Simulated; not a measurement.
LiPb: what relativity and spin–orbit coupling change

```yaml
crystal:
  lattice:
    - [2.49350, 1.43962, 2.06267]
    - [-2.49350, 1.43962, 2.06267]
    - [0.00000, -2.87925, 2.06267]
  atoms:
    - { symbol: Li, position: [0.50000, 0.50000, 0.50000] }
    - { symbol: Pb, position: [0.00000, 0.00000, 0.00000] }
```

Atom numbers follow the list: Li1, Pb2.

The cell is COD entry 1523130, as deposited and not checked against the literature; nothing was relaxed.

One fixed cell is solved with PBE by full-potential LAPW under different relativistic treatments. Pressure is positive in compression.

The runs use a Γ-centred 10×10×10 k mesh, Fermi–Dirac smearing of 0.03 eV, basis error target 1 meV/atom, no spin polarisation.

| setting | P (GPa) |
| --- | --- |
| scalar-relativistic | 0.74 |
| non-relativistic | ? |
| with spin–orbit coupling | 0.72 |
| scalar-relativistic, inner shells corrected to Dirac | 0.77 |

**Question.** Give the missing entry: row "non-relativistic", column "P (GPa)".

**Answer.** 1.77.

Run times: 4 timed runs behind this (inputs of 2 atoms) took 5.7 to 56 s of wall time each, on one thread of AMD EPYC 9R45 (Zen 5), where recorded. Some hosts were shared, so the times are rough. The program was a development build.
